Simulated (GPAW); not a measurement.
A run of GPAW 26.7.0 is set up as follows.

run.py

```python
from ase import Atoms
from ase.filters import FrechetCellFilter
from ase.io import write
from ase.optimize import BFGS
from ase.units import GPa
from gpaw import GPAW, PW, setup_paths

setup_paths.insert(0, '.')

atoms = Atoms(['Nb', 'Sr', 'O', 'O', 'O'],
              cell=[[4.0696897567, 0.0, 0.0],
                    [0.0, 4.0696897567, 0.0],
                    [0.0, 0.0, 4.0696897567]],
              scaled_positions=[[0.0, 0.0, 0.0],
                                [0.5, 0.5, 0.5],
                                [0.5, 0.0, 0.0],
                                [0.0, 0.0, 0.5],
                                [0.0, 0.5, 0.0]],
              pbc=True)

calc = GPAW(mode=PW(800),
            xc='PBEsol',
            kpts={'size': (6, 6, 6), 'gamma': True},
            occupations={'name': 'fermi-dirac', 'width': 0.05},
            nbands=37,
            convergence={'density': 1e-05, 'forces': 0.0001},
            maxiter=150,
            txt='gpaw.txt')
atoms.calc = calc
opt = BFGS(FrechetCellFilter(atoms, scalar_pressure=20 * GPa), trajectory='relax.traj', logfile='-')
done = opt.run(fmax=0.02, steps=60)
calc.write('gs.gpw')
write('result.traj', atoms)
print('Converged:', done)
print('Cell:', atoms.cell.cellpar().round(4))
print('Volume:', round(atoms.get_volume(), 4))
print(atoms.get_scaled_positions().round(5))
```

Potentials or basis: PAW data sets generated in the run's folder for this functional, pw.

Launch:

```console
$ gpaw-setup -f PBEsol Nb O Sr
$ OMP_NUM_THREADS=1 python run.py
```

Q: Estimate the space group after relaxing (to 0.05 Å).

A: Pm-3m (No. 221).

Q: Estimate the band gap on the k mesh.

A: None (metal or under the smearing width).

Q: Predict the relaxed volume.

A: 11.83 Å³/atom.

Final structure:
```
Nb Sr O
1.0
     3.89584    0.00000    0.00000
     0.00000    3.89584    0.00000
     0.00000    0.00000    3.89584
Nb Sr O
1 1 3
Cartesian
  0.0000 0.0000 0.0000
  1.9479 1.9479 1.9479
  1.9479 0.0000 0.0000
  0.0000 0.0000 1.9479
  0.0000 1.9479 0.0000
```

Caveat: the real-space grid changes only in steps as the cell moves; an odd number of electrons without spin polarisation forces a metal; a magnetic or distorted state may lie lower.

Cost: the PBEsol cell relaxation behind this (5 atoms in its input) needed 2.4 min (wall time) on one thread of Arm Neoverse V2. The host was shared, so the time is rough.
